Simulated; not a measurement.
All cells below were computed with PBEsol (plane-wave PAW, no spin polarisation, atoms fixed as given).

**Question.** Which of them gave these results: no gap, pressure 2.2 GPa, largest force 0.00 eV/Å, largest positive Bader charge +0.53 e?
A.
ThSb2 (420 eV, 8×8×4 mesh on the cell that ran, as a rule the primitive one, fermi-dirac 0.1 eV)
```cif
data_structure
_symmetry_space_group_name_H-M 'P4/nmm:1'
_symmetry_Int_Tables_number 129
_cell_length_a 4.4233
_cell_length_b 4.4233
_cell_length_c 9.3202
_cell_angle_alpha 90.000
_cell_angle_beta 90.000
_cell_angle_gamma 90.000
_cell_volume 182.36
loop_
_atom_site_label
_atom_site_type_symbol
_atom_site_symmetry_multiplicity
_atom_site_Wyckoff_symbol
_atom_site_fract_x
_atom_site_fract_y
_atom_site_fract_z
_atom_site_occupancy
Sb1 Sb 2 a 0.00000 0.00000 0.00000 1
Th1 Th 2 c 0.00000 0.50000 0.27500 1
Sb2 Sb 2 c 0.00000 0.50000 0.63700 1
```
B.
LuPt3 (420 eV, 6×6×6 mesh on the cell that ran, as a rule the primitive one, methfessel-paxton 0.0151 eV)
```cif
data_structure
_symmetry_space_group_name_H-M 'Pm-3m'
_symmetry_Int_Tables_number 221
_cell_length_a 4.0021
_cell_length_b 4.0021
_cell_length_c 4.0021
_cell_angle_alpha 90.000
_cell_angle_beta 90.000
_cell_angle_gamma 90.000
_cell_volume 64.10
loop_
_atom_site_label
_atom_site_type_symbol
_atom_site_symmetry_multiplicity
_atom_site_Wyckoff_symbol
_atom_site_fract_x
_atom_site_fract_y
_atom_site_fract_z
_atom_site_occupancy
Lu1 Lu 1 a 0.00000 0.00000 0.00000 1
Pt1 Pt 3 c 0.00000 0.50000 0.50000 1
```
C.
Nb3Rh (420 eV, 7×7×7 mesh on the cell that ran, as a rule the primitive one, fermi-dirac 0.1 eV)
```cif
data_structure
_symmetry_space_group_name_H-M 'Pm-3n'
_symmetry_Int_Tables_number 223
_cell_length_a 5.0914
_cell_length_b 5.0914
_cell_length_c 5.0914
_cell_angle_alpha 90.000
_cell_angle_beta 90.000
_cell_angle_gamma 90.000
_cell_volume 131.98
loop_
_atom_site_label
_atom_site_type_symbol
_atom_site_symmetry_multiplicity
_atom_site_Wyckoff_symbol
_atom_site_fract_x
_atom_site_fract_y
_atom_site_fract_z
_atom_site_occupancy
Rh1 Rh 2 a 0.00000 0.00000 0.00000 1
Nb1 Nb 6 c 0.25000 0.00000 0.50000 1
```

**Answer.** C. The others gave LuPt3: no gap, 3.5 GPa; ThSb2: no gap, -4.2 GPa.

Origins: LuPt3, a known structure type with other elements, at an estimated volume; Nb3Rh, a known structure type with other elements, at an estimated volume; ThSb2, a database entry at a rescaled volume.

Cost: 3 timed runs behind this (inputs of 4 to 8 atoms) needed 24 to 89 s of wall time each, on one thread (processor not recorded). The program was a development build.
